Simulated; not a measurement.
SiC (Moissanite 3C):

```
Si C
1.0
     0.00000    2.17900    2.17900
     2.17900    0.00000    2.17900
     2.17900    2.17900    0.00000
Si C
1 1
Direct
  0.00000 0.00000 0.00000
  0.75000 0.75000 0.75000
```

- Program: an electronic-structure code
- Task: relaxation of cell and atoms
- Functional: BLYP
- Potentials or basis: all-electron LAPW, scalar-relativistic
- Basis error allowed: 0.001 eV/atom
- k mesh: 10 × 10 × 10
- Occupations: fermi-dirac, width 0.05 eV
- Spin: no spin polarisation

At the start: volume 10.35 Å³/atom.

Task: Where does the relaxation end?

Result: Over 5 steps the energy falls by 9.3 meV/atom and the volume is 10.74 Å³/atom (+3.8 %); space group F-43m (No. 216, to 0.05 Å).

Step by step:
```csv
step,energy change (eV),largest force (eV/Å),volume (Å³)
1,0.0000,0.0000,20.69
2,-0.0142,0.0000,21.08
3,-0.0187,0.0000,21.45
4,-0.0187,0.0000,21.47
5,-0.0187,0.0000,21.47
```

Final structure:
```xyz
2
Lattice="0.0000 2.2061 2.2061 2.2061 0.0000 2.2061 2.2061 2.2061 0.0000" Properties=species:S:1:pos:R:3 pbc="T T T"
Si    0.0000    0.0000    0.0000
C     3.3092    3.3092    3.3092
```

The BLYP cell relaxation behind this (2 atoms in its input) took 22 s of wall time on one thread of Arm Neoverse V1, with a peak memory of 0.25 GiB. The command was `dft run input.yaml --threads 1 --pin off --max-ram 3072MiB --backend cpu --events-out ev --progress --plain --runs-dir out`. The host was shared, and the program was a development build.
